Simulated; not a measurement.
NaHF$_{2}$ (R-3m) at 3 levels of theory

One geometry, relaxed with PBE; plane waves with PAW potentials, scalar-relativistic. No spin polarisation. Gaps are the least over mesh and band path; pressure is positive in compression, and isn't given for hybrids.

```
CELL_PARAMETERS angstrom
1.76609 1.01965 4.62426
-1.76609 1.01965 4.62426
0.00000 -2.03930 4.62426
ATOMIC_POSITIONS crystal
Na 0.50000 0.50000 0.50000
H 0.00000 0.00000 0.00000
F 0.08267 0.08267 0.08267
F 0.91733 0.91733 0.91733
```

| level | cutoff (eV) | k mesh | gap (eV) | pressure (GPa) |
| --- | --- | --- | --- | --- |
| PBE | 420 | 12×12×12 | 6.81 | 0.0 |

What comes out on the same cell with r2SCAN, HSE06?

```tsv
level	cutoff (eV)	k mesh	gap (eV)	pressure (GPa)
r2SCAN	500	12×12×12	7.57	-2.6
HSE06	420	6×6×6	8.94	-
```

The cell was found by a structure search, and a cell as deposited in COD relaxes into it.

Timing: 7 of the runs behind this (inputs of 4 to 8 atoms) took 22 s to 5.2 min of wall time each (median 39 s), on one thread of Arm Neoverse V2. The hosts were shared, and the program was a development build.
